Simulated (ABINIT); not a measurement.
An input for ABINIT 10.8.3 (patched build) (NbC (Niobocarbide)):

File run.abi:

```
pp_dirpath "./"
pseudos "Nb.GGA_PBE-JTH.xml, C.GGA_PBE-JTH.xml"

acell 3*1.0 Angstrom
rprim
     0.0000000000     2.2345500000     2.2345500000
     2.2345500000     0.0000000000     2.2345500000
     2.2345500000     2.2345500000     0.0000000000
ntypat 2
znucl 41 6
natom 2
typat 1 2
xcart
     0.0000000000     0.0000000000     0.0000000000
     4.2226875118     4.2226875118     4.2226875118

ecut 517.016339 eV
pawxcdev 0

kptopt 1
ngkpt 10 10 10
nshiftk 1
shiftk 0.0 0.0 0.0

ixc 11

nband 13
occopt 3
tsmear 0.05 eV

nstep 100
tolvrs 1.0e-9

iomode 3
prtwf 0
prtden 0
prteig 0
prtebands 0
enunit 1
```

Potentials or basis: JTH PAW PBE v2.0.

The run is started by

```console
$ abinit run.abi > log 2>&1
```

Problem. What does the program do with it?

Solution. The run stopped without a result. It printed:

run.abo:

```text
.Version 10.8.3 of ABINIT
 Symmetries : space group Fm -3 m (#225); Bravais cF (face-center cubic)

--- !ERROR
message: |
    The value of (paw)ecutdg is zero or negative, which is forbidden.
...
```

The PBE single point behind this (2 atoms in its input) lasted 0.1 s of wall time on one thread of Arm Neoverse V2. The host was shared with other jobs, which can slow a run.
